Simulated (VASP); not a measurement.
MnB:

```
CELL_PARAMETERS angstrom
5.56318 0.00000 0.00000
0.00000 2.97685 0.00000
0.00000 0.00000 4.14724
ATOMIC_POSITIONS crystal
Mn 0.82412 0.75000 0.87917
Mn 0.67588 0.25000 0.37917
Mn 0.32412 0.75000 0.62083
Mn 0.17588 0.25000 0.12083
B 0.96590 0.75000 0.38720
B 0.53410 0.25000 0.88720
B 0.46590 0.75000 0.11280
B 0.03410 0.25000 0.61280
```

* Program: VASP 6.6.1
* Task: single point
* Functional: PBE
* Potentials or basis: VASP PAW PBE potentials, release 64 (Mn_pv, B)
* Cutoff: 520 eV
* k mesh: 5 × 9 × 7
* Occupations: fermi-dirac, width 0.05 eV
* Spin: collinear spin, ferromagnetic start
* Starting moments: [4.0, 4.0, 4.0, 4.0, 0.0, 0.0, 0.0, 0.0] μB

On this cell: pressure -6.7 GPa; largest force 0.103 eV/Å; net moment 7.69 μB per cell; site moments Mn +2.02; B -0.09 μB; band gap on the k mesh none (metal or under the smearing width).

The same run follows on a disturbed copy (atoms moved at random, drawn with an rms of 0.05 Å):

```
Mn B
1.0
     5.56318    0.00000    0.00000
     0.00000    2.97685    0.00000
     0.00000    0.00000    4.14724
Mn B
4 4
Direct
  0.81839 0.75192 0.89285
  0.68683 0.24638 0.38066
  0.32358 0.75120 0.61419
  0.17504 0.24304 0.12814
  0.96594 0.75073 0.40021
  0.53824 0.24821 0.87933
  0.46468 0.75006 0.12266
  0.03379 0.25607 0.61056
```

Q: What does the disturbed cell give?

A: The energy (extrapolated to zero smearing) moves by +14.4 meV/atom; pressure -6.3 GPa; largest force 0.830 eV/Å; net moment 7.59 μB per cell; site moments Mn +1.96, +1.92, +2.04; B -0.09, -0.10 μB; band gap on the k mesh none (metal or under the smearing width).

Forces on the atoms (eV/Å):
```
Mn   0.478 -0.108 -0.670
Mn  -0.767  0.163  0.000
Mn   0.192 -0.080  0.766
Mn   0.239  0.288 -0.411
B    0.035  0.041 -0.408
B   -0.407  0.090  0.433
B    0.123 -0.112 -0.434
B    0.107 -0.282  0.724
```

Stress tensor (GPa, compression positive):
```
-7.57 -0.19  0.50
-0.19 -3.84 -0.27
 0.50 -0.27 -7.51
```

Run times: of two timed runs behind this (PBE single point; inputs of 8 atoms), the shorter took 5.1 min of wall time and the longer 17 min, on one MPI rank of Intel Xeon Platinum 8259CL (Skylake/Cascade Lake). Launch command: `mpirun -np 1 vasp_std > vasp.out`. The hosts were shared with other jobs.
